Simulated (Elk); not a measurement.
NaCl:

```
Cl Na
1.0
     0.00000    2.79406    2.79406
     2.79406    0.00000    2.79406
     2.79406    2.79406    0.00000
Cl Na
1 1
Cartesian
  2.7941 2.7941 2.7941
  0.0000 0.0000 0.0000
```

The cell is a database's computed one.

Base run:

```yaml
Program: Elk 11.2.3 (patched build)
Functional: PBEsol
Potentials_or_basis: APW+lo
rgkmax: 8
k_mesh: 8 × 8 × 8
Occupations: fermi-dirac, width 0.05 eV
Spin: no spin polarisation
```

Its results: band gap on the k mesh 5.05 eV, direct.

Task: The run is repeated on the same cell with these changes: functional from PBEsol to LDA. What comes out?

Result: Band gap on the k mesh 4.81 eV, direct.

Not every run made on this cell is shown here.

Of two timed runs behind this (inputs of 2 atoms), the shorter took 6.3 s of wall time and the longer 6.4 s, on 4 threads of Intel Xeon Platinum 8488C (Sapphire Rapids). The hosts were shared with other jobs.
